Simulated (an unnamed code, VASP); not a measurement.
**Two plane-wave programs on TiNi**

File INCAR:

```
SYSTEM = TiNi
ALGO = Fast
EDIFF = 1E-6
EDIFFG = -0.05
ENCUT = 600
GGA = PS
IBRION = 2
ISIF = 3
ISMEAR = 0
LASPH = .TRUE.
LCHARG = .FALSE.
LREAL = .FALSE.
LWAVE = .FALSE.
NELM = 100
NSW = 100
PREC = Accurate
SIGMA = 0.1
```

File KPOINTS:

```
k-points
0
G
  8 6 4
  0 0 0
```

The input POSCAR:

```
TiNi
1.0
    2.8840018728      0.0000000000      0.0000000000
    0.0000000000      4.1100000000      0.0000000000
   -0.6573051904      0.0000000000      4.6184602290
Ti Ni
2 2
Direct
    0.4390000000      0.7500000000      0.7330000000
    0.5610000000      0.2500000000      0.2670000000
    0.0340000000      0.7500000000      0.1700000000
    0.9660000000      0.2500000000      0.8300000000
```

Input for the unnamed code:

```yaml
crystal:
  lattice:
    - [2.8840018728, 0.0, 0.0]
    - [0.0, 4.11, 0.0]
    - [-0.6573051904, 0.0, 4.618460229]
  atoms:
    - { symbol: Ti, position: [0.439, 0.75, 0.733] }
    - { symbol: Ti, position: [0.561, 0.25, 0.267] }
    - { symbol: Ni, position: [0.034, 0.75, 0.17] }
    - { symbol: Ni, position: [0.966, 0.25, 0.83] }
basis:
  ecutwfc: 420
kpoints:
  mp_grid: { grid: [8, 6, 4] }
hamiltonian:
  xc: pbesol
scf:
  occupations: { method: gaussian, width: 0.1 }
output:
  forces: true
  stress: true
  eigenvalues: true
relax:
  adjacent_minimum: "off"
  f_tol: 0.05
  max_steps: 80
  cell: { stress_tol: 0.5 }
```

Alike in both runs: task relaxation of cell and atoms; functional PBEsol; k mesh 8 × 6 × 4; occupations gaussian, width 0.1 eV; no spin polarisation.

|  | VASP | unnamed code |
| --- | --- | --- |
| version | VASP 6.6.1 | unnamed code |
| potentials or method | VASP PAW PBE potentials, release 64 (Ti_sv, Ni) | scalar-relativistic, plane waves, PAW |
| plane-wave cutoff (eV) | 600 | 420 |
| valence electrons in the cell | 44 | 60 |

The unnamed code gave:

| Quantity | Value |
| --- | --- |
| gap on the k mesh at the Fermi level, each at its own relaxed structure (eV) | none |
| relaxed volume (Å³/atom) | 13.22 |
| relaxed cell length with the largest relative difference (Å) | 4.689 |
| energy change over the relaxation (meV/atom) | -25 |

Which values does VASP return?

gap on the k mesh at the Fermi level, each at its own relaxed structure (eV): none; relaxed volume (Å³/atom): 13.14; relaxed cell length with the largest relative difference (Å): 4.630; energy change over the relaxation (meV/atom): -24.

A gap of «none» marks a metal or a gap that the smearing closes. The two sets of potentials don't hold the same shells in valence.

Caveats: the PAW data sets were made with another functional, which shifts forces and pressure a little (VASP). Spin polarisation is off, so any magnetic state and its effect on volume and gap are missing.

Cost of the runs:

- unnamed code: 60 s of wall time on 1 thread of an Intel Xeon Platinum 8259CL (Skylake/Cascade Lake), started by `dft run input.yaml --threads 1 --pin off --max-ram 2560MiB --backend cpu --events-out ev --progress --plain --runs-dir out`.

Each run was timed once on a shared host, so it is rough. The unnamed code's time covers its whole relaxation, of 7 steps. The unnamed code was a development build. These times show the scale of the cost.
